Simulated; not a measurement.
## Pt, fcc: geometry optimisation

Method: DFT, RPBE, plane waves (420 eV) with PAW, scalar-relativistic. The PAW files were generated under PBE, with cores re-solved for the functional.

k-point mesh 14×14×14, Fermi-Dirac smearing 0.1 eV, no spin polarisation. Cell and atoms relax.

Starting structure:

```cif
data_structure
_symmetry_space_group_name_H-M 'P 1'
_symmetry_Int_Tables_number 1
_cell_length_a 2.7741
_cell_length_b 2.7741
_cell_length_c 2.7741
_cell_angle_alpha 60.000
_cell_angle_beta 60.000
_cell_angle_gamma 60.000
_cell_volume 15.09
loop_
_atom_site_label
_atom_site_type_symbol
_atom_site_fract_x
_atom_site_fract_y
_atom_site_fract_z
_atom_site_occupancy
Pt1 Pt 0.00000 0.00000 0.00000 1
```

What cell does the relaxation end in?

Fm-3m with a = 3.994 Å; 15.93 Å³ per atom against 15.09 at the start (5.5 %).

How much energy does the relaxation gain?

35.2 meV per atom.

Run time: the RPBE relaxation behind this took 14 s of wall time on one thread (processor not recorded). The program was a development build.
